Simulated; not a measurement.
The system is HfPbO3.

```
CELL_PARAMETERS angstrom
4.15548 0.00000 0.00000
0.00000 4.15548 0.00000
0.00000 0.00000 4.15548
ATOMIC_POSITIONS crystal
Pb 0.00000 0.00000 0.00000
Hf 0.50000 0.50000 0.50000
O 0.50000 0.50000 0.00000
O 0.50000 0.00000 0.50000
O 0.00000 0.50000 0.50000
```

The cell comes from a database or a generator and needn't be the stable form of this composition.

| Item | Value |
| --- | --- |
| Program | unnamed code |
| Task | relaxation of cell and atoms |
| Functional | PBEsol |
| Dispersion | D4 |
| Potentials or basis | built-in PAW |
| Cutoff | 420 eV (not typed: the program's choice for these potentials) |
| k mesh | 7 × 7 × 7 |
| Occupations | fermi-dirac, width 0.05 eV |
| Spin | no spin polarisation |

At the start: volume 14.35 Å³/atom.

Task: How do energy, volume and symmetry change on relaxing?

Result: It ends after 7 steps and the volume is 13.86 Å³/atom (-3.4 %); space group Pm-3m (No. 221, to 0.05 Å).

The path:
| step | energy change (eV) | largest force (eV/Å) | volume (Å³) |
| --- | --- | --- | --- |
| 1 | 0.0000 | 0.0000 | 71.76 |
| 2 | -0.0471 | 0.0000 | 68.21 |
| 3 | -0.0537 | 0.0000 | 69.42 |
| 4 | -0.0540 | 0.0000 | 69.36 |
| 5 | -0.0465 | 0.0000 | 69.36 |
| 6 | -0.0468 | 0.0000 | 69.28 |
| 7 | -0.0463 | 0.0000 | 69.28 |

Final structure:
```cif
data_structure
_symmetry_space_group_name_H-M 'P 1'
_symmetry_Int_Tables_number 1
_cell_length_a 4.1071
_cell_length_b 4.1071
_cell_length_c 4.1071
_cell_angle_alpha 90.000
_cell_angle_beta 90.000
_cell_angle_gamma 90.000
_cell_volume 69.28
loop_
_atom_site_label
_atom_site_type_symbol
_atom_site_fract_x
_atom_site_fract_y
_atom_site_fract_z
_atom_site_occupancy
Pb1 Pb 0.00000 0.00000 0.00000 1
Hf1 Hf 0.50000 0.50000 0.50000 1
O1 O 0.50000 0.50000 0.00000 1
O2 O 0.50000 0.00000 0.50000 1
O3 O 0.00000 0.50000 0.50000 1
```

Caveat: the plane-wave basis is chosen anew once the cell has moved, so the energies of steps on either side of that aren't comparable; the pressure holds a Pulay correction of +0.6 GPa for the finite cutoff; the PAW data sets come from PBE, with cores solved anew for the run's functional, which leaves a small shift of forces and pressure.

The PBEsol+D4 cell relaxation behind this (5 atoms in its input) took 16 s on 2 threads of Arm Neoverse V2, with a peak memory of 0.4 GiB. Launch command: `dft run input.yaml --threads 2 --pin off --max-ram 5632MiB --backend cpu --events-out ev --progress --plain --runs-dir out`. The host was shared, so the time is rough. The program was a development build.
